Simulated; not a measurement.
# A run on Co$_{3}$W that went wrong

Intended: Co$_{3}$W, PBE, plane waves and PAW. The input:

```yaml
crystal:
  lattice:
    - [5.1199999708, 0.0, 0.0]
    - [-2.5599999854, 4.4340500421, 0.0]
    - [0.0, 0.0, 4.12]
  atoms:
    - { symbol: Co, position: [0.833, 0.666, 0.25], spin: 0.44 }
    - { symbol: Co, position: [0.167, 0.833, 0.75], spin: 0.44 }
    - { symbol: Co, position: [0.334, 0.167, 0.25], spin: 0.44 }
    - { symbol: Co, position: [0.167, 0.334, 0.75], spin: 0.44 }
    - { symbol: Co, position: [0.833, 0.167, 0.25], spin: 0.44 }
    - { symbol: Co, position: [0.666, 0.833, 0.75], spin: 0.44 }
    - { symbol: W, position: [0.3333333333, 0.6666666667, 0.25], spin: -0.15 }
    - { symbol: W, position: [0.6666666667, 0.3333333333, 0.75], spin: -0.15 }
basis:
  ecutwfc: 420
kpoints:
  mp_grid: { grid: [12, 12, 10] }
hamiltonian:
  xc: pbe
  hubbard: { sites: [{ species: Fe, l: d, u_eff: 4.0 }] }
scf:
  occupations: { method: gaussian, width: 0.1 }
output:
  forces: true
  stress: true
  eigenvalues: true
  populations: true
magnetization:
  spin_polarized: true
```

Command:

```bash
dft run input.yaml --threads 2 --pin off --max-ram 5120MiB --backend cpu --events-out ev --progress --plain --runs-dir out
```

Output, shortened:

```text
Error: inconsistent input (hamiltonian.hubbard.sites[].species, crystal.atoms): hamiltonian.hubbard: Fe is not a species of this cell
```

Task: Why did this happen?

Result: The fault is a Hubbard U on a species that isn't in the cell. The entry names no atom of the cell. The cure is the entry removed.

The change to the input:

```diff
 hamiltonian:
-  hubbard: { sites: [{ species: Fe, l: d, u_eff: 4.0 }] }
```

With the mended input the run converges and gives a pressure of -1.74 GPa, a largest force of 0.767 eV/Å, no gap, site moments (μB) Co +0.40 (×6), W -0.14 (×2).

Time of the mended run: 4.2 min on 2 threads of Intel(R) Xeon(R) Processor @ 2.50GHz (Skylake/Cascade Lake), with other jobs on the host, peak memory 1.4 GiB.